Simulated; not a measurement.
Set up this calculation, as the native input.

```yaml
Task: single point
Functional: PBE
Potentials_or_basis: built-in PAW
Cutoff: "420 eV (not typed: the program's choice for these potentials)"
k_mesh: 8 × 8 × 4
Occupations: fermi-dirac, width 0.05 eV
Spin: no spin polarisation
```

Crystal: SnSeS.

```
Sn Se S
1.0
     3.76020    0.00000    0.00000
    -1.88010    3.25643    0.00000
     0.00000    0.00000    6.36403
Sn Se S
1 1 1
Direct
  0.32492 0.64884 0.00500
  0.00258 0.00641 0.75804
  0.65970 0.32784 0.23482
```

The cell comes from a database or a generator and needn't be the stable form of this composition.

The cell isn't the ideal one: atoms moved at random, drawn with an rms of 0.05 Å.

The input as run:

input.yaml

```yaml
crystal:
  lattice:
    - [3.76020271, 0.0, 0.0]
    - [-1.880101355, 3.2564310702, 0.0]
    - [0.0, 0.0, 6.36402501]
  atoms:
    - { symbol: Sn, position: [0.324922, 0.648838, 0.004995] }
    - { symbol: Se, position: [0.002577, 0.006415, 0.758038] }
    - { symbol: S, position: [0.659695, 0.32784, 0.234817] }
hamiltonian:
  xc: pbe
  pseudopotentials: { kind: paw }
kpoints:
  mp_grid: { grid: [8, 8, 4] }
scf:
  occupations: { method: fermi_dirac, width: 0.05 }
output:
  forces: true
  stress: true
  eigenvalues: true
```

Potentials or basis: built-in PAW.

Launch:

```sh
$ dft run input.yaml --threads 2 --pin off --max-ram 5120MiB --backend cpu --events-out ev --progress --plain --runs-dir out
```

Results of the run:

```yaml
Pressure: 2.1 GPa
Largest_force: 0.561 eV/Å
Band_gap_on_the_k_mesh: 0.94 eV, indirect (least direct gap 1.39 eV)
```

Caveat: spin-orbit coupling is left out, which moves the levels of the heavy elements.

Run time: 11 s on 2 threads of Arm Neoverse V1, with other jobs on the host, peak memory 0.52 GiB.
